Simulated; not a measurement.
This script for a supercell folding check of MgCd, space group Pm-3m with the program through its Python package holds a mistake.

`mgcd.py`
```python
"""Band folding check for MgCd."""

import dft as az

config = {
    "xc": "PBEsol",
    "filling": "fixed",
    "max_scf": 75,
}

system = (
    az.Lattice.of([3.4730962, 0.0, 0.0], [0.0, 3.4730962, 0.0], [0.0, 0.0, 3.4730962])
    .atom("Mg", [0.5, 0.5, 0.5])
    .atom("Cd", [0.0, 0.0, 0.0])
)

# the mesh shrinks as the cell grows, so that all cells sample the same points
mesh = (6, 6, 6)
rows = []
for repeats in [(1, 1, 1), (1, 1, 2)]:
    base = (
        system.supercell(*repeats).calculation()
        .functional(config["xc"])
        .pseudopotentials("paw")
        .basis(34 * az.Ry)
        .occupations(config["filling"])
        .scf(max_iterations=config["max_scf"])
        .kpoints(*(k // n for k, n in zip(mesh, repeats)))
    )
    data = base.run().report
    n = len(data["lattice"]["sites"])
    rows.append((repeats, n, data["free_energy_ev"] / n, data["fermi_energy_ev"], data["n_kpoints"], data["n_symmetry_ops"]))
for row in rows:
    print("; ".join(f"{name} = {round(v, 4) if isinstance(v, float) else v}" for name, v in zip(["repeats", "atoms", "F/atom eV", "Fermi level eV", "k-points", "symmetry operations"], row)))
```

```console
$ python mgcd.py
RunWarning: iter 1: σ=0 fill of 15 bands saw a band overlap (occupied 14.5327 eV > unoccupied 8.8002 eV) — on an unconverged iterate often a transient of an unconverged empty band; one that stands at the close is told there (band_overlap_at_count); if the run fails to converge, the spectrum is likely genuinely metallic at σ=0 — use a smearing of finite width or the tetrahedron method (which not every kind of run takes: see the entry of scf.occupations.method in the input reference), with at least one empty band (raise scf.n_extra_bands, or leave it out; where the count is already the smallest k-point's plane-wave count, raise basis.ecutwfc first)
RunWarning: a fill by count may have filled part of one level: at k-index 9 the highest filled band, 8.794076 eV, and the lowest empty band, 8.794076 eV, stand 1.599e-14 eV apart, within the solve's uncertainty, 3.162e-4 eV. If they are one level, whatever splits it, however little, can move the result. A smearing (`scf.occupations.method` with a `width`) well over the split that the run's distortions make, where the deck can take one, can fill the level evenly. On an open shell (a free atom, a radical) an even fill, a smearing's or one that the run's symmetry operations hold, can lie tenths of an eV above a state that splits the level, and an energy difference taken against it is then off by as much. To look for that state on an open shell, re-run with `crystal.symmetry.detect: false`, without `crystal.symmetry.time_reversal: true` (on a non-collinear deck from a starting moment too), where the deck allows it, and compare the energies; that run can end on one of several states, or fail to converge. If the gap is true, a tighter SCF threshold (`scf.convergence.dr2_threshold`, or `saddle.dr2_threshold`, `phonons.dr2_threshold` by `fd` or `hamiltonian.hubbard.lr.dr2_threshold` where [...]
RunWarning: the bands overlap at the fill by count (15 filled at each k-point of a channel): the highest filled level, 14.521103 eV at k-index 0, stands 5.7270 eV over the lowest empty one, 8.794076 eV at k-index 9, so that a fill of the lowest levels lies lower and no gap is reported. A metal, or a carrier in a host's bands, wants a smearing of finite width or the tetrahedron method (`scf.occupations.method`). A defect's level that its images broaden is meant whole, and this fill is then the right one; a shifted mesh or single k-points narrow the overlap
Traceback (most recent call last):
  File "mgcd.py", line 30, in <module>
    data = base.run().report
           ~~~~~~~~^^
  ...
dft.NonConvergedError: did not converge after 75 iterations: dr2 = 1.11e-2 (threshold 1.00e-7), under the density mixer `msr1`, which `scf.mixing.algorithm: auto` chose by the deck's other keys (type `scf.mixing.algorithm: msr1` to keep it); at k-index 9, counted from 0 in this SCF's own list of k-points, the highest band that the last eigensolve's fill by count filled, 12.355974 eV, and the lowest that it left empty, 12.356026 eV, lay 5.224e-5 eV apart, the closest at any k-point: where those lie closer than the levels still move from one iteration to the next, and no symmetry of the run holds them equal, such a fill need not settle, and opposed starting moments at zero total moment, or else a narrow smearing, may settle it (`scf.occupations.method`, Limitations, in the input reference); raise `scf.max_iter`, which need not help a stalled SCF, or adjust the mixing (`scf.mixing`) or, under a smearing, its width (`scf.occupations.width`, in either direction: another width is another result); this SCF holds its density and magnetisation to the symmetry operations that it keeps, and cannot end on a state that breaks one of them: if the state sought breaks one, re-run with [...]
```
(Warnings from the package without file and line, shortened, repeats left out; library frames cut from the traceback.)

Why does it end like this?

The fault: fixed occupations, though the bands overlap at this level of theory. The change:

```diff
--- before
+++ after
@@ -6,3 +6,3 @@
     "xc": "PBEsol",
-    "filling": "fixed",
+    "width_ev": 0.05,
     "max_scf": 75,
@@ -25,3 +25,3 @@
         .basis(34 * az.Ry)
-        .occupations(config["filling"])
+        .occupations(az.OccupationsMethod.FERMI_DIRAC, width=config["width_ev"])
         .scf(max_iterations=config["max_scf"])
```

With that change:

```console
$ python mgcd.py
repeats = (1, 1, 1); atoms = 2; F/atom eV = -5048.1769; Fermi level eV = 10.7698; k-points = 20; symmetry operations = 48
repeats = (1, 1, 2); atoms = 4; F/atom eV = -5048.1769; Fermi level eV = 10.7698; k-points = 20; symmetry operations = 32
```

What to keep in mind:
- Absolute energies stand on the zero of these potentials, so only differences at equal settings mean something.
- For a metal this k-point mesh is coarse: on a finer one energies can move by several to tens of meV an atom and pressures by half a GPa or more, differences at one mesh by less.
- The structure comes from a database of computed cells and needn't be a stable or known phase.
- The count of operations in a supercell holds its pure translations too, and an uneven repeat can lower the point group.
- Hardware and time: 4.7 s on 1 thread of Arm Neoverse V2 (shared host), peak memory 0.36 GiB.
